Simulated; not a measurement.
Runs of the program on Fe2O3 (Hematite). It takes space group R-3c (No. 167, trigonal). Conventional cell: a = 5.038 Å, b = 5.038 Å, c = 13.772 Å, α = 90.00°, β = 90.00°, γ = 120.00°. Around Fe (site symmetry 3) lie 6 O at 1.95 to 2.12 Å. O (site symmetry 2) has 4 Fe at 1.95 to 2.12 Å as nearest neighbours.

```tsv
level	gap on the mesh (eV)	pressure (GPa)	moment (μB)	relaxed volume (Å³/atom)
RPBE+D3(BJ)	-	0.0	4.00	8.45
revPBE+D3(BJ)	-	0.0	4.00	(b)
PBE+D4	none	0.0	4.00	8.61
BLYP+D3(BJ)	-	0.0	4.00	(a)
BLYP	-	0.0	4.00	9.08
PBE	-	0.0	4.00	8.75
PBEsol	none	0.0	4.00	8.40
```

Alike in all rows: task relaxation of cell and atoms; potentials or basis built-in PAW; spin collinear, ferromagnetic start; cell relaxed; k mesh 7 × 7 × 7; cutoff (eV) 420; smearing fermi-dirac 0.05 eV.

Estimate the missing entries.

(a) 8.80; (b) 8.66.

Caveats: the plane-wave basis is chosen anew once the cell has moved, so the energies of steps on either side of that aren't comparable; only a ferromagnetic start was run, and an antiferromagnetic order may lie lower in energy; the PAW data sets come from PBE, with cores solved anew for the run's functional, which leaves a small shift of forces and pressure (some runs); the volume moved by over 15 % (some runs); semilocal functionals often make such compounds metallic where correlation or magnetic order opens a gap, which also shifts bond lengths (some runs); the volume moved by -13 % from the deposited cell, more than functionals usually miss (some runs); the volume moved by -16 % from the deposited cell, more than functionals usually miss (some runs).

A gap of «none» marks a metal or a gap under the smearing width.

Wall times with 10 atoms in the input: BLYP cell relaxation, 2.2 min; PBEsol cell relaxation, 2.2 min; PBE cell relaxation, 2.3 min; BLYP+D3(BJ) cell relaxation, 2.3 min; revPBE+D3(BJ) cell relaxation, 2.3 min; RPBE+D3(BJ) cell relaxation, 2.3 min; PBE+D4 cell relaxation, 3.5 min. They ran on 4 threads of Intel Xeon at 2.7 GHz. Each time covers all that its run computed. The hosts were shared with other jobs. The program was a development build.
